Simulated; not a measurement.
ZrPbO3:

```xyz
5
Lattice="4.2089 0.0000 0.0000 0.0000 4.2089 0.0000 0.0000 0.0000 4.2089" Properties=species:S:1:pos:R:3 pbc="T T T"
Pb    2.1045    2.1045    2.1045
Zr    0.0000    0.0000    0.0000
O     0.0000    2.1045    0.0000
O     0.0000    0.0000    2.1045
O     2.1045    0.0000    0.0000
```

The cell is a database's computed one.

Base run:

| Quantity | Value |
| --- | --- |
| Program | unnamed code |
| Functional | r2SCAN |
| Potentials or basis | all-electron LAPW, scalar-relativistic |
| Cutoff | 317 eV (chosen from the basis error) |
| Basis error allowed | 0.002 eV/atom |
| k mesh | 6 × 6 × 6 |
| Occupations | fermi-dirac, width 0.05 eV |
| Spin | no spin polarisation |

Its results: band gap on the k mesh 2.73 eV, indirect (least direct gap 2.86 eV); pressure -5.6 GPa.

The run is repeated on the same cell with these changes: functional from r2SCAN to PBEsol. What comes out?

Band gap on the k mesh 2.19 eV, indirect (least direct gap 2.33 eV); pressure -7.4 GPa.

r2SCAN gives the wider gap, since meta-GGAs in the generalised Kohn-Sham scheme recover part of the derivative discontinuity.

Caveats: spin-orbit coupling is left out, which as a rule narrows the gap of such compounds by several tenths of an eV.

Wall-clock times with 5 atoms in the input: PBEsol band structure, 8.5 s; r2SCAN band structure, 11 s. They ran on 4 threads of Intel Xeon Platinum 8488C (Sapphire Rapids). This isn't a like-for-like benchmark. The hosts were shared with other jobs. The program was a development build.
